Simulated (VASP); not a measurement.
Here is a VASP 6.6.1 calculation.

Contents of INCAR:

```
PREC = Accurate ; ENCUT = 520
EDIFF = 1E-6 ; ISMEAR = 0
SIGMA = 0.01 ; LREAL = False
LASPH = True ; NELM = 100
ALGO = Fast ; ISIF = 2
LWAVE = False ; LCHARG = True
GGA = PS ; LELF = True
LVHAR = True ; NBANDS = 20
```

File KPOINTS:

```
regular mesh
0
Gamma
  6 6 4
```

File POSCAR:

```
CaH2O2
1.0
    3.6127689046      0.0000000000      0.0000000000
   -1.8063844523      3.1287494741      0.0000000000
    0.0000000000      0.0000000000      4.9435241266
Ca H O
1 2 2
Direct
    0.0000000000      0.0000000000      0.0000000000
    0.3333333333      0.6666666667      0.5715000000
    0.6666666667      0.3333333333      0.4285000000
    0.3333333333      0.6666666667      0.7659000000
    0.6666666667      0.3333333333      0.2341000000
```

Potentials or basis: VASP PAW PBE potentials, release 64 (Ca_sv, H, O).

Run with:

```sh
$ cat potpaw_PBE.64/Ca_sv/POTCAR potpaw_PBE.64/H/POTCAR potpaw_PBE.64/O/POTCAR > POTCAR
$ mpirun -np 1 vasp_std > vasp.out
```

Task: What does it give for the pressure?

Result: -1.1 GPa.

Task: Estimate the band gap on the k mesh.

Result: 4.00 eV, direct.

Task: Estimate the largest force.

Result: 0.973 eV/Å.

Forces in eV/Å, atoms in the order of the input:
```
Ca   0.000  0.000  0.000
H    0.000  0.000 -0.820
H    0.000  0.000  0.820
O    0.000  0.000  0.973
O    0.000  0.000 -0.973
```

Caveat: the PAW data sets were made with another functional, which shifts forces and pressure a little.

The PBEsol single point behind this (5 atoms in its input) took 40 s of wall time on one MPI rank of Intel Xeon Platinum 8259CL (Skylake/Cascade Lake). The host was shared with other jobs, which can slow a run.
